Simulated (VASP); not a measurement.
# AlP (F-43m) in VASP: notebook

Aim: see how the results for AlP move with the level of theory and the settings. Levels: HSE06, HSE03. Tasks: band structure.

All numbers are computed with VASP 6.6.1; they aren't measurements. Logs are shortened: lines on timing, memory, paths and dates and some standing lists are left out, and cuts for length are marked.

**The experiment to reproduce.**

A printed reference work, data compilation reports, for a bulk crystal of AlP at 4.2 K: band gap 2.505 eV (indirect).

The runs below are set against these values where they give the same quantity.

### 1 Starting point

It takes space group F-43m (No. 216, cubic). Conventional cell: a = 5.451 Å, b = 5.451 Å, c = 5.451 Å, α = 90.00°, β = 90.00°, γ = 90.00°. P (site symmetry -43m) has 4 Al at 2.36 Å as nearest neighbours. Al (site symmetry -43m) is surrounded by 4 P at 2.36 Å.

### 2 Band structure, HSE06

Input file POSCAR:

```
AlP
1.0
    0.0000000000      2.7255000000      2.7255000000
    2.7255000000      0.0000000000      2.7255000000
    2.7255000000      2.7255000000      0.0000000000
P Al
1 1
Direct
    0.7500000000      0.7500000000      0.7500000000
    0.0000000000      0.0000000000      0.0000000000
```

Input file INCAR.step1:

```
PREC = Accurate
ENCUT = 520
EDIFF = 1E-5
ISMEAR = 0
SIGMA = 0.02
LREAL = False
LASPH = True
NELM = 80
ALGO = Normal
ISIF = 2
LWAVE = True
LCHARG = False
NBANDS = 11
GGA = PE
KPAR = 4
```

Input file INCAR.step2:

```
PREC = Accurate
ENCUT = 520
EDIFF = 1E-7
ISMEAR = 0
SIGMA = 0.02
LREAL = False
LASPH = True
NELM = 80
ALGO = Normal
ISIF = 2
LWAVE = False
LCHARG = False
GGA = PE
LHFCALC = True
HFSCREEN = 0.2
PRECFOCK = Fast
NBANDS = 11
ISTART = 1
KPAR = 4
```

Input file KPOINTS:

```
Automatic mesh
0
Gamma
  6 6 6
```

Input file KPOINTS_OPT:

```
path GXWKGLUWLK,UX
10
line-mode
reciprocal
 0.0000000000  0.0000000000  0.0000000000  G
 0.5000000000  0.0000000000  0.5000000000  X

 0.5000000000  0.0000000000  0.5000000000  X
 0.5000000000  0.2500000000  0.7500000000  W

 0.5000000000  0.2500000000  0.7500000000  W
 0.3750000000  0.3750000000  0.7500000000  K

 0.3750000000  0.3750000000  0.7500000000  K
 0.0000000000  0.0000000000  0.0000000000  G

 0.0000000000  0.0000000000  0.0000000000  G
 0.5000000000  0.5000000000  0.5000000000  L

 0.5000000000  0.5000000000  0.5000000000  L
 0.6250000000  0.2500000000  0.6250000000  U

 0.6250000000  0.2500000000  0.6250000000  U
 0.5000000000  0.2500000000  0.7500000000  W

 0.5000000000  0.2500000000  0.7500000000  W
 0.5000000000  0.5000000000  0.5000000000  L

 0.5000000000  0.5000000000  0.5000000000  L
 0.3750000000  0.3750000000  0.7500000000  K

 0.6250000000  0.2500000000  0.6250000000  U
 0.5000000000  0.0000000000  0.5000000000  X
```

Potentials or basis: VASP PAW PBE potentials, release 64 (P, Al).

Launch:

```console
> cat potpaw_PBE.64/P/POTCAR potpaw_PBE.64/Al/POTCAR > POTCAR
> cp INCAR.step1 INCAR
> mpirun -np 4 vasp_std > vasp.out
> cp INCAR.step2 INCAR
> mpirun -np 4 vasp_std > vasp.out
```

OUTCAR:

```text
PREC = Accurate
   ENCUT = 520
   EDIFF = 1E-7
   ISMEAR = 0
   LREAL = False
   LASPH = True
   NELM = 80
   ISIF = 2
   GGA = PE
   LHFCALC = True
   HFSCREEN = 0.2
   PRECFOCK = Fast
   ISTART = 1

 ion  position               nearest neighbor table
   1  0.750  0.750  0.750-   2 2.36   2 2.36   2 2.36   2 2.36
   2  0.000  0.000  0.000-   1 2.36   1 2.36   1 2.36   1 2.36

  LATTYP: Found a face centered cubic cell.
 ALAT       =     5.4510000000

  Lattice vectors:

 A1 = (   0.0000000000,   2.7255000000,   2.7255000000)
 A2 = (   2.7255000000,   0.0000000000,   2.7255000000)
 A3 = (   2.7255000000,   2.7255000000,   0.0000000000)

Analysis of symmetry for initial positions (statically):
=====================================================================
 Subroutine PRICEL returns:
 Original cell was already a primitive cell.

 Routine SETGRP: Setting up the symmetry group for a
 face centered cubic supercell.

 Subroutine GETGRP returns: Found 24 space group operations
 (whereof 24 operations were pure point group operations)
 out of a pool of 48 trial point group operations.

The static configuration has the point symmetry T_d .

Analysis of symmetry for dynamics (positions and initial velocities):
=====================================================================
 Subroutine PRICEL returns:
 Original cell was already a primitive cell.

 Routine SETGRP: Setting up the symmetry group for a
 face centered cubic supercell.

 Subroutine GETGRP returns: Found 24 space group operations
 (whereof 24 operations were pure point group operations)
 out of a pool of 48 trial point group operations.

The dynamic configuration has the point symmetry T_d .

 Subroutine INISYM returns: Found 24 space group operations
 (whereof 24 operations are pure point group operations),
 and found     1 'primitive' translations

----------------------------------------------------------------------------------------

                                     Primitive cell

  volume of cell :      40.4919

  direct lattice vectors                    reciprocal lattice vectors
     0.000000000  2.725500000  2.725500000    -0.183452578  0.183452578  0.183452578
     2.725500000  0.000000000  2.725500000     0.183452578 -0.183452578  0.183452578
     2.725500000  2.725500000  0.000000000     0.183452578  0.183452578 -0.183452578

  length of vectors
     3.854439064  3.854439064  3.854439064     0.317749185  0.317749185  0.317749185

  position of ions in fractional coordinates (direct lattice)
     0.750000000  0.750000000  0.750000000
     0.000000000  0.000000000  0.000000000

  ion indices of the primitive-cell ions
   primitive index   ion index
                 1           1
                 2           2

----------------------------------------------------------------------------------------

 KPOINTS: Automatic mesh

Automatic generation of k-mesh.
 Grid dimensions read from file:
 generate k-points for:    6    6    6

 Generating k-lattice:

  Cartesian coordinates                     Fractional coordinates (reciprocal lattice)
    -0.030575430  0.030575430  0.030575430     0.166666667  0.000000000  0.000000000
     0.030575430 -0.030575430  0.030575430     0.000000000  0.166666667  0.000000000
     0.030575430  0.030575430 -0.030575430     0.000000000  0.000000000  0.166666667

  Length of vectors
     0.052958198  0.052958198  0.052958198

  Shift w.r.t. Gamma in fractional coordinates (k-lattice)
     0.000000000  0.000000000  0.000000000

 Subroutine IBZKPT returns following result:
 ===========================================

 Found     16 irreducible k-points:

 Following reciprocal coordinates:
            Coordinates               Weight
  0.000000  0.000000  0.000000      1.000000
  0.166667  0.000000  0.000000      8.000000
  0.333333  0.000000  0.000000      8.000000
  0.500000  0.000000  0.000000      4.000000
  0.166667  0.166667  0.000000      6.000000
  0.333333  0.166667  0.000000     24.000000
[... 8 lines left out ...]
 -0.333333  0.333333  0.166667     24.000000
 -0.333333  0.500000  0.166667     12.000000
   k-points           NKPTS =     16   k-points in BZ     NKDIM =    216   number of bands    NBANDS=     11
   number of dos      NEDOS =    301   number of ions     NIONS =      2
   total plane-waves  NPLWV =  27000
   dimension x,y,z NGX =    30 NGY =   30 NGZ =   30
   dimension x,y,z NGXF=    60 NGYF=   60 NGZF=   60
   ions per type =               1   1
   NGX,Y,Z   is equivalent  to a cutoff of  12.94, 12.94, 12.94 a.u.
   NGXF,Y,Z  is equivalent  to a cutoff of  25.88, 25.88, 25.88 a.u.
 SYSTEM =  unknown system
   PREC   = accura    normal or accurate (medium, high low for compatibility)
   ISTART =      1    job   : 0-new  1-cont  2-samecut
   ICHARG =      0    charge: 1-file 2-atom 10-const
   ISPIN  =      1    spin polarized calculation?
   LNONCOLLINEAR =      F non collinear calculations
   LSORBIT =      F    spin-orbit coupling
   LASPH  =      T    aspherical Exc in radial PAW
   ENCUT  =  520.0 eV  38.22 Ry    6.18 a.u.   7.17  7.17  7.17*2*pi/ulx,y,z
   NELM   =     80;   NELMIN=  2; NELMDL=  0     # of ELM steps
   EDIFF  = 0.1E-06   stopping-criterion for ELM
   LREAL  =      F    real-space projection
   EDIFFG = 0.1E-05   stopping-criterion for IOM
   NSW    =      0    number of steps for IOM
   IBRION =     -1    ionic relax: 0-MD 1-quasi-New 2-CG
   NFREE  =      0    steps in history (QN), initial steepest desc. (CG)
   ISIF   =      2    stress and relaxation
   ISYM   =      3    0-nonsym 1-usesym 2-fastsym
   POTIM  = 0.5000    time-step for ionic-motion
   TEBEG  =    0.0;   TEEND  =   0.0 temperature during run
   PSTRESS=    0.0 pullay stress
   NELECT =       8.0000    total number of electrons
   NUPDOWN=      -1.0000    fix difference up-down
   EMIN   =  10.00;   EMAX   =-10.00  energy-range for DOS
   EFERMI =   0.00;   METHOD = LEGACY
   ISMEAR =     0;   SIGMA  =   0.02  broadening in eV -4-tet -1-fermi 0-gaus
   EFERMI_NEDOS =   21; number of points for ismear=-14 and -15
   IALGO  =     38    algorithm
   IMIX   =      1    mixing-type and parameters
     AMIX     =   0.40;   BMIX     =  1.00
     AMIX_MAG =   1.60;   BMIX_MAG =  1.00
  volume/ion in A,a.u.               =      20.25       136.63
  Fermi-wavevector in a.u.,A,eV,Ry     =   0.953488  1.801831 12.369596  0.909140
  Thomas-Fermi vector in A             =   2.082148
   LORBIT       =      0    0 simple, 1 ext, 2 COOP (PROOUT), +10 PAW based schemes
   GGA     = PE    functional components
   LHFCALC =     T    Hartree Fock is set to
   PRECFOCK=fast      Normal, Fast or Accurate (Low or Medium for compatibility)
   ENCUT4O =  -1.0   cutoff for four orbital integrals eV
   NKREDX  =     1    reduce k-point grid by
   NKREDY  =     1    reduce k-point grid by
   NKREDZ  =     1    reduce k-point grid by
   AEXX    =    0.2500 exact exchange contribution
   HFSCREEN=    0.2000 screening length (either q_TF or 0.3 A-1)
   HFSCREENC=   0.2000 screening length for correlation (either q_TF or 0.3 A-1)
   ENCUTFOCK=  -1.0 apply spherical cutoff to Coloumb kernel
   IVDW    =     0    specifies the selected vdW correction
   LEPSILON=     F    determine dielectric tensor
   LRPA    =     F    only Hartree local field effects (RPA)
 non-spin polarized calculation
 Gauss-broadening in eV      SIGMA  =   0.02
  energy-cutoff  :      520.00
  volume of cell :       40.49
 maximum number of plane-waves:      1113
 NGX is ok and might be reduce to    30
  NGX = 16; NGY = 16; NGZ = 16

 number of electron       7.9999999 magnetization

 Free energy of the ion-electron system (eV)
  ---------------------------------------------------
  ext. energy  EPLUGINS =         0.00000000
  ---------------------------------------------------
  free energy    TOTEN  =       -12.02831106 eV

  energy without entropy =      -12.02831106  energy(sigma->0) =      -12.02831106

 E-fermi :   4.2372     XC(G=0):  -7.6857

 val. band max:        4.1390800472   @ k =   0.0000   0.0000   0.0000
 cond. band min:       6.4152258784   @ k =   0.5000   0.5000   0.0000
 fundamental gap:      2.2761458312
 Fermi energy:         4.2371538613

 k-point     1 :       0.0000    0.0000    0.0000
  band No.  band energies     occupation
      1      -8.6723      2.00000
      2       4.1391      2.00000
      3       4.1391      2.00000
      4       4.1391      2.00000
      5       8.4293      0.00000
      6       9.6590      0.00000
      7       9.6590      0.00000
      8       9.6590      0.00000
      9      14.1876      0.00000
     10      14.1876      0.00000
     11      15.5681      0.00000

 k-point     2 :       0.1667    0.0000    0.0000
  band No.  band energies     occupation
      1      -8.3346      2.00000
      2       2.1221      2.00000
      3       3.8750      2.00000
      4       3.8750      2.00000
      5       8.7113      0.00000
      6      10.1302      0.00000
      7      10.1302      0.00000
      8      10.8545      0.00000
      9      13.4757      0.00000
     10      13.4757      0.00000
     11      16.1298      0.00000

 k-point     3 :       0.3333    0.0000    0.0000
  band No.  band energies     occupation
      1      -7.4529      2.00000
      2      -0.6477      2.00000
      3       3.4609      2.00000
      4       3.4609      2.00000
      5       8.0856      0.00000
      6      10.1683      0.00000
      7      10.1683      0.00000
      8      13.2215      0.00000
      9      14.4947      0.00000
     10      14.4947      0.00000
     11      15.6412      0.00000
[... 155 lines left out ...]
 k-point    15 :      -0.3333    0.3333    0.1667
  band No.  band energies     occupation
      1      -6.2341      2.00000
      2      -1.3865      2.00000
      3       0.7051      2.00000
      4       1.9740      2.00000
      5       9.0529      0.00000
      6      10.0922      0.00000
      7      12.1708      0.00000
      8      12.9349      0.00000
      9      14.3290      0.00000
     10      17.5010      0.00000
     11      18.5445      0.00000

 k-point    16 :      -0.3333    0.5000    0.1667
  band No.  band energies     occupation
      1      -6.0072      2.00000
      2      -1.4483      2.00000
      3       0.9374      2.00000
      4       1.2248      2.00000
      5       8.2584      0.00000
      6       9.3702      0.00000
      7      12.9747      0.00000
      8      13.3549      0.00000
      9      16.8504      0.00000
     10      17.5949      0.00000
     11      18.8879      0.00000

------------------------ aborting loop because EDIFF is reached ----------------------------------------

  FORCE on cell =-STRESS in cart. coord.  units (eV):
  Direction    XX          YY          ZZ          XY          YZ          ZX
  --------------------------------------------------------------------------------------
  -------------------------------------------------------------------------------------
  Total        0.2617753      0.2617753      0.2617753     -0.0000000     -0.0000000     -0.0000000
  in kB       10.3578770     10.3578770     10.3578770     -0.0000000     -0.0000000     -0.0000000
  external PRESSURE =      10.3578770 kB  Pullay stress =       0.0000000 kB

 VOLUME and BASIS-vectors are now :
 -----------------------------------------------------------------------------
  energy-cutoff  :      520.00
  volume of cell :       40.49
      direct lattice vectors                 reciprocal lattice vectors
     0.000000000  2.725500000  2.725500000    -0.183452578  0.183452578  0.183452578
     2.725500000  0.000000000  2.725500000     0.183452578 -0.183452578  0.183452578
     2.725500000  2.725500000  0.000000000     0.183452578  0.183452578 -0.183452578

 POSITION                                       TOTAL-FORCE (eV/Angst)
 -----------------------------------------------------------------------------------
      4.08825      4.08825      4.08825        -0.000000     -0.000000     -0.000000
      0.00000      0.00000      0.00000         0.000000      0.000000      0.000000
 -----------------------------------------------------------------------------------
    total drift:                               -0.000000     -0.000000     -0.000000

  FREE ENERGIE OF THE ION-ELECTRON SYSTEM (eV)
  ---------------------------------------------------
  free  energy   TOTEN  =       -12.0283110628 eV

  energy  without entropy=      -12.0283110628  energy(sigma->0) =      -12.02831106
```

Wall time 3.7 min (4 MPI ranks of Intel Xeon Platinum 8488C (Sapphire Rapids), shared host); peak memory 0.33 GiB.

Results:

* Free energy: -12.0283 eV
* Pressure: 1.0 GPa
* Band gap on the k mesh: 2.28 eV, indirect (least direct gap 4.29 eV)
* Band gap along the path: 2.28 eV, indirect (least direct gap 4.29 eV)

Levels at the corners of the path, in eV from the valence-band top:
| point | band 1 | band 2 | band 3 | band 4 | band 5 | band 6 | band 7 | band 8 |
| --- | --- | --- | --- | --- | --- | --- | --- | --- |
| Γ | -12.81 | 0.00 | 0.00 | 0.00 | 4.29 | 5.52 | 5.52 | 5.52 |
| X | -10.19 | -5.89 | -2.33 | -2.33 | 2.28 | 3.25 | 12.55 | 12.55 |
| X | -10.19 | -5.89 | -2.33 | -2.33 | 2.28 | 3.25 | 12.55 | 12.55 |
| W | -10.13 | -5.45 | -3.49 | -3.07 | 5.18 | 7.09 | 7.12 | 7.49 |
| W | -10.13 | -5.45 | -3.49 | -3.07 | 5.18 | 7.09 | 7.12 | 7.49 |
| K | -10.22 | -5.57 | -3.76 | -1.92 | 3.20 | 6.08 | 9.72 | 10.01 |
| K | -10.22 | -5.57 | -3.76 | -1.92 | 3.20 | 6.08 | 9.72 | 10.01 |
| Γ | -12.81 | 0.00 | 0.00 | 0.00 | 4.29 | 5.52 | 5.52 | 5.52 |
| Γ | -12.81 | 0.00 | 0.00 | 0.00 | 4.29 | 5.52 | 5.52 | 5.52 |
| L | -10.93 | -6.14 | -0.85 | -0.85 | 3.69 | 5.77 | 5.77 | 9.34 |
| L | -10.93 | -6.14 | -0.85 | -0.85 | 3.69 | 5.77 | 5.77 | 9.34 |
| U | -10.22 | -5.57 | -3.76 | -1.92 | 3.20 | 6.08 | 9.72 | 10.01 |
| U | -10.22 | -5.57 | -3.76 | -1.92 | 3.20 | 6.08 | 9.72 | 10.01 |
| W | -10.13 | -5.45 | -3.49 | -3.07 | 5.18 | 7.09 | 7.12 | 7.49 |
| W | -10.13 | -5.45 | -3.49 | -3.07 | 5.18 | 7.09 | 7.12 | 7.49 |
| L | -10.93 | -6.14 | -0.85 | -0.85 | 3.69 | 5.77 | 5.77 | 9.34 |
| L | -10.93 | -6.14 | -0.85 | -0.85 | 3.69 | 5.77 | 5.77 | 9.34 |
| K | -10.22 | -5.57 | -3.76 | -1.92 | 3.20 | 6.08 | 9.72 | 10.01 |
| U | -10.22 | -5.57 | -3.76 | -1.92 | 3.20 | 6.08 | 9.72 | 10.01 |
| X | -10.19 | -5.89 | -2.33 | -2.33 | 2.28 | 3.25 | 12.55 | 12.55 |

Caveat: the PAW data sets were made with another functional, which shifts forces and pressure a little.

[end of part 1 of 2]
